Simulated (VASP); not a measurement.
Input of a VASP 6.6.1 run:

INCAR

```
PREC = Accurate
ENCUT = 520
EDIFF = 1E-6
ISMEAR = 0
SIGMA = 0.1
LREAL = False
LASPH = True
NELM = 60
ALGO = Normal
ISIF = 2
LWAVE = False
LCHARG = False
GGA = PE
NBANDS = 15
```

Contents of KPOINTS:

```
Automatic mesh
0
Gamma
  6 6 6
```

File POSCAR:

```
LiC
1.0
   -1.8260000000      2.4156000000      2.7172000000
    1.8260000000     -2.4156000000      2.7172000000
    1.8260000000      2.4156000000     -2.7172000000
Li C
2 2
Direct
    0.7360000000      0.2360000000      0.5000000000
    0.2640000000      0.7640000000      0.5000000000
    0.1269000000      0.0000000000      0.1269000000
    0.8731000000      0.0000000000      0.8731000000
```

Potentials or basis: VASP PAW PBE potentials, release 64 (Li_sv, C).

Launch:

```bash
$ cat potpaw_PBE.64/Li_sv/POTCAR potpaw_PBE.64/C/POTCAR > POTCAR
$ mpirun -np 1 vasp_std > vasp.out
```

Task: Estimate the largest force.

Result: 2.875 eV/Å.

Task: Predict the band gap on the k mesh.

Result: 3.55 eV, indirect (least direct gap 3.80 eV).

Forces on the atoms (eV/Å):
```
Li   0.000  0.000  0.028
Li   0.000  0.000 -0.028
C    0.000  2.875  0.000
C    0.000 -2.875  0.000
```

Caveat: the standard files for N, O and F lose accuracy on very short bonds; forces of over 1 eV/Å show positions far from the minimum, so gaps and moduli don't describe the material at rest. A k mesh can miss the band edges.

Run time: the PBE single point behind this (4 atoms in its input) took 34 s on one MPI rank of Intel Xeon Platinum 8375C (Ice Lake). The host was shared with other jobs, which can slow a run.
